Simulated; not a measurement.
Stress against strain in SnS

```
CELL_PARAMETERS angstrom
0.00000 2.90000 2.90000
2.90000 0.00000 2.90000
2.90000 2.90000 0.00000
ATOMIC_POSITIONS crystal
Sn 0.50000 0.50000 0.50000
S 0.00000 0.00000 0.00000
```

Atom numbers follow the list: Sn1, S2.

The cell is COD entry 1537798, as deposited and not checked against the literature; nothing was relaxed.

Spin–orbit coupling is left out, though it moves levels of the heavy atoms by tenths of an eV or more.

These are results of DFT, PBE, all-electron LAPW, scalar-relativistic, not measurements.

The runs use a Γ-centred 9×9×9 k mesh, Fermi–Dirac smearing of 0.03 eV, basis error target 0.5 meV/atom, no spin polarisation.

The strain is applied along the Cartesian axes of the cell as listed (γ is the engineering shear, twice εxy = εyz = εzx). Fractional coordinates are held (clamped ions).

σ is the change of stress from the unstrained cell, whose pressure is 1.42 GPa (positive in compression); in σ tension is positive, so slopes are stress–strain coefficients at that pressure. In a metal the k mesh adds noise.

Only quantities that a quadratic follows smoothly over the whole series are listed; rougher ones are left out.

```tsv
γ	σxy (GPa)
-0.0300	-0.56
-0.0200	-0.38
0.0000	0.00
0.0100	0.20
0.0200	0.41
0.0300	0.62
```

(1) Fit the series and read off the stiffness at zero strain.

(2) One run, at γ = -0.0100, is withheld. Predict its row.

Answers

(1) Least-squares fits y = p0 + p1 x + p2 x² to the rows give σxy (GPa): p1 = 19.7, p2 = 33. So C44 (clamped ions) = 20 GPa.

(2) The fits give -0.19; the run gave -0.19.

Cost: 7 timed runs behind this (inputs of 2 atoms) took 8.6 to 21 s of wall time each (median 16 s), on one thread of Arm Neoverse V1 or Intel Xeon Platinum 8488C (Sapphire Rapids), where recorded. Launch command of the longest: `dft run input.yaml --threads 1 --pin off --max-ram 3072MiB --backend cpu --events-out ev --progress --plain --runs-dir out`. Some hosts were shared, so the times are rough. The program was a development build.
